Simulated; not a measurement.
TiRu:

```
CELL_PARAMETERS angstrom
3.06700 0.00000 0.00000
0.00000 3.06700 0.00000
0.00000 0.00000 3.06700
ATOMIC_POSITIONS crystal
Ru 0.00000 0.00000 0.00000
Ti 0.50000 0.50000 0.50000
```

Base run:

```yaml
Program: an electronic-structure code
Functional: PBE0
Potentials_or_basis: built-in PAW
Cutoff: "420 eV (not typed: the program's choice for these potentials)"
k_mesh: 5 × 5 × 5
Occupations: fermi-dirac, width 0.05 eV
Spin: no spin polarisation
```

Its results: band gap on the k mesh 0.74 eV, indirect (least direct gap 1.61 eV); pressure -1.4 GPa.

Problem. The run is repeated on the same cell with these changes: k mesh from 5 × 5 × 5 to 4 × 4 × 4; spin from no spin polarisation to spin-orbit coupling, no magnetisation; potential files from those of the base run to others of the same set. What comes out?

Solution. Band gap on the k mesh none (metal or under the smearing width); pressure -2.1 GPa.

Several settings changed at once, so the effect can't be laid on one alone.

Caveats: some runs use coarse meshes; the PAW data sets come from PBE, with cores solved anew for the run's functional, which leaves a small shift of forces and pressure; the thresholds are loose for stress; odd divisions of the mesh miss points on the zone boundary, where band edges often lie, so the gap on the mesh can be too wide (some runs).

A k mesh can miss the band edges.

Wall times with 2 atoms in the input: PBE0 single point, 48 s; PBE0 single point with spin-orbit coupling, 4.5 min. They ran on 2 threads of AMD EPYC (Zen 3). Launch command: `dft run input.yaml --threads 2 --pin off --max-ram 5632MiB --backend cpu --events-out ev --progress --plain --runs-dir out`. Each time covers all that its run computed. The hosts were shared with other jobs. The program was a development build.
